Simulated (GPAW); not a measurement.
Runs of GPAW 26.7.0 on TiW. Symmetry: Cmmm, No. 65, orthorhombic system. The conventional cell has a = 3.187 Å, b = 4.509 Å, c = 4.468 Å, α = 90.00°, β = 90.00°, γ = 90.00°. Around W (site symmetry mmm) lie 4 Ti at 2.74 Å and 4 W at 2.76 Å. Around Ti (site symmetry mmm) lie 4 W at 2.74 Å and 4 Ti at 2.76 Å. The cell comes from a database or a generator and needn't be the stable form of this composition.

| level | gap on the mesh (eV) | pressure (GPa) | relaxed volume (Å³/atom) |
| --- | --- | --- | --- |
| PBEsol | none | -0.1 | 15.64 |
| PBEsol+D3 | none | 0.0 | (b) |
| PBEsol+D3(BJ)+ATM | none | 0.0 | 15.18 |
| PBEsol+D3(BJ) | none | 0.0 | 15.07 |
| PBEsol+D4 | none | 0.0 | (a) |

Alike in all rows: task relaxation of cell and atoms; potentials or basis PAW data sets generated in the run's folder for this functional, pw; no spin polarisation; cell relaxed; k mesh 7 × 7 × 5; cutoff (eV) 600; smearing fermi-dirac 0.05 eV.

Problem. Estimate the missing entries.

Solution. (a) 15.44; (b) 15.20.

Caveats: the real-space grid changes only in steps as the cell moves; pairwise dispersion overbinds metals, which lowers pressure and volume (some runs).

A k mesh can miss the band edges, and the runs leave out spin-orbit coupling on W.

A gap of «none» marks a metal or a gap under the smearing width.

Time and hardware: 5 timed runs behind this (inputs of 2 atoms) needed 88 s to 2.2 min of wall time each (median 2.1 min), on one thread of Arm Neoverse V2. Among them: PBEsol cell relaxation, 88 s; PBEsol+D4 cell relaxation, 2 min; PBEsol+D3 cell relaxation, 2.1 min; PBEsol+D3(BJ) cell relaxation, 2.1 min. The times give a sense of scale, and aren't a controlled comparison. The hosts were shared with other jobs, which can slow a run.
